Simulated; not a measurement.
# Fe2Si under changes of volume

One of the cells (10.779 Å³/atom); the others are scaled copies at fixed shape and fractional positions:

```
CELL_PARAMETERS angstrom
-1.34748 1.34748 4.45257
1.34748 -1.34748 4.45257
1.34748 1.34748 -4.45257
ATOMIC_POSITIONS crystal
Fe 0.66037 0.66037 0.00000
Fe 0.33963 0.33963 0.00000
Si 0.00000 0.00000 0.00000
```

The cell comes from a database or a generator and needn't be the stable form of this composition.

| Quantity | Value |
| --- | --- |
| Program | unnamed code |
| Functional | PBEsol |
| Potentials or basis | all-electron LAPW, scalar-relativistic |
| Cutoff | 306 eV (chosen from the basis error) |
| Basis error allowed | 0.001 eV/atom |
| k mesh | 14 × 14 × 14 |
| Occupations | fermi-dirac, width 0.05 eV |
| Spin | collinear spin, ferromagnetic start |
| Starting moments | [3.0, 3.0, 0.0] μB |

| volume (Å³/atom) | energy over the lowest point (meV/atom) | pressure (GPa) | moment (μB per cell) | largest force (eV/Å) |
| --- | --- | --- | --- | --- |
| 10.133 | 5.13 | 6.6 | 2.18 | 0.214 |
| 10.348 | 0.00 | 1.0 | 2.24 | 0.186 |
| 10.564 | 2.09 | -4.0 | 2.29 | 0.153 |
| 10.779 | 10.61 | -8.5 | 2.35 | 0.119 |
| 10.995 | ? | ? | ? | ? |
| 11.211 | 43.98 | -15.9 | 2.48 | 0.052 |
| 11.426 | 67.58 | -19.0 | 2.55 | 0.024 |

Q: What does the run at 10.995 Å³/atom give?

A: Energy over the lowest point 24.79 meV/atom; pressure -12.5 GPa; moment 2.41 μB per cell; largest force 0.084 eV/Å.

Worked out: A Birch-Murnaghan fit of order 3 (a polynomial in V^(-2/3)) to the other rows has its minimum at 10.39 Å³/atom with B0 = V·E''(V) = 253 GPa and B' = 4.9 at fixed shape and positions, which overstates the stiffness. It gives 24.77 meV/atom at 10.995 Å³/atom, against the run's 24.79, and -dE/dV = -12.5 GPa, against -12.5. A straight line through the other rows of the moment, of slope 0.285 μB per Å³/atom, gives 2.42 μB, against the run's 2.41.

Energies are extrapolated to zero smearing.

Cost: 7 timed runs behind this (PBEsol single point; inputs of 3 atoms) took 25 to 28 s of wall time each (median 26 s), on 4 threads of Intel Xeon 6975P-C (Granite Rapids). Launch command: `dft run input.yaml --threads 4 --pin off --max-ram 12288MiB --backend cpu --events-out ev --progress --plain --runs-dir out`. The hosts were shared, and the program was a development build.
